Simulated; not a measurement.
# Si on a Ru site in P₂Ru

Level of theory: DFT PBE, scalar-relativistic, plane waves, PAW. (420 eV cutoff, 3×3×3 k-mesh, Gaussian smearing of 0.01 eV, no spin polarisation)

Host crystal, relaxed:

```
P Ru
1.0
     5.14091    0.00000    0.00000
     0.00000    5.92178    0.00000
     0.00000    0.00000    2.89962
P Ru
4 2
Direct
  0.33766 0.87256 0.50000
  0.66234 0.12744 0.50000
  0.16234 0.37256 0.00000
  0.83766 0.62744 0.00000
  0.50000 0.50000 0.50000
  0.00000 0.00000 0.00000
```

Supercell of 48 atoms, rows in host cell vectors: 1 -1 2; 1 1 -2; -1 1 2. Atoms relax at the host's cell, keeping the symmetry that the supercell leaves at the site. The cell is small, so energies carry finite-size errors of tenths of an eV. The host's Kohn–Sham gap is 0.49 eV.

Defect: Si on a Ru site at (0.500, 0.500, 0.500) of the host cell, charge 0.

(1) Give the relaxed supercell.

## Answers

(1)
```
CELL_PARAMETERS angstrom
5.14091 -5.92178 5.79925
5.14091 5.92178 -5.79925
-5.14091 5.92178 5.79925
ATOMIC_POSITIONS crystal
P 0.29442 0.61254 0.56812
P 0.54620 0.60496 0.81237
P 0.79352 0.60455 0.06103
P 0.04259 0.60496 0.30876
P 0.29273 0.10260 0.05988
P 0.54444 0.10471 0.31186
P 0.79364 0.10514 0.56149
P 0.04285 0.10471 0.81027
P 0.45558 0.38746 0.18188
P 0.70741 0.39504 0.44124
P 0.95648 0.39545 0.68897
P 0.20380 0.39504 0.93763
P 0.45727 0.89740 0.69012
P 0.70715 0.89529 0.93973
P 0.95636 0.89486 0.18851
P 0.20556 0.89529 0.43814
P 0.07883 0.26866 0.18511
P 0.33356 0.26866 0.43984
P 0.58059 0.26675 0.68565
P 0.83110 0.26675 0.93616
P 0.08082 0.76834 0.68635
P 0.33199 0.76834 0.93752
P 0.58079 0.76701 0.18767
P 0.82935 0.76701 0.43622
P 0.67117 0.73134 0.56489
P 0.91890 0.73325 0.81384
P 0.16941 0.73325 0.06435
P 0.41644 0.73134 0.31016
P 0.66918 0.23166 0.06365
P 0.92065 0.23299 0.31378
P 0.16921 0.23299 0.56233
P 0.41801 0.23166 0.81248
Si 0.37500 0.50000 0.37500
Ru 0.63108 0.50000 0.63108
Ru 0.87500 0.50000 0.87500
Ru 0.11892 0.50000 0.11892
Ru 0.37500 0.00000 0.87500
Ru 0.62512 0.00000 0.12512
Ru 0.87500 0.00000 0.37500
Ru 0.12488 0.00000 0.62488
Ru 0.25178 0.50090 0.74937
Ru 0.49822 0.49910 0.00063
Ru 0.74847 0.49910 0.25088
Ru 0.00153 0.50090 0.49912
Ru 0.25142 0.00076 0.25039
Ru 0.49858 0.99924 0.49961
Ru 0.74963 0.99924 0.75066
Ru 0.00037 0.00076 0.99934
```
Around the defect: 4 P at 2.40 Å, 2 P at 2.43 Å, 2 Ru at 2.97 Å. The run ended with a moment of 0.00 μB (no spin polarisation).

Wall time of the runs with 48 atoms in the input, where recorded: PBE single point, 91 s; PBE relaxation, 7.3 min. They ran on 4 threads of Arm Neoverse N1. Launch command: `dft run input.yaml --threads 4 --pin off --max-ram 6144MiB --backend cpu --events-out ev --progress --plain --runs-dir out`. This isn't a like-for-like benchmark. The machines were shared, and the program was a development build.
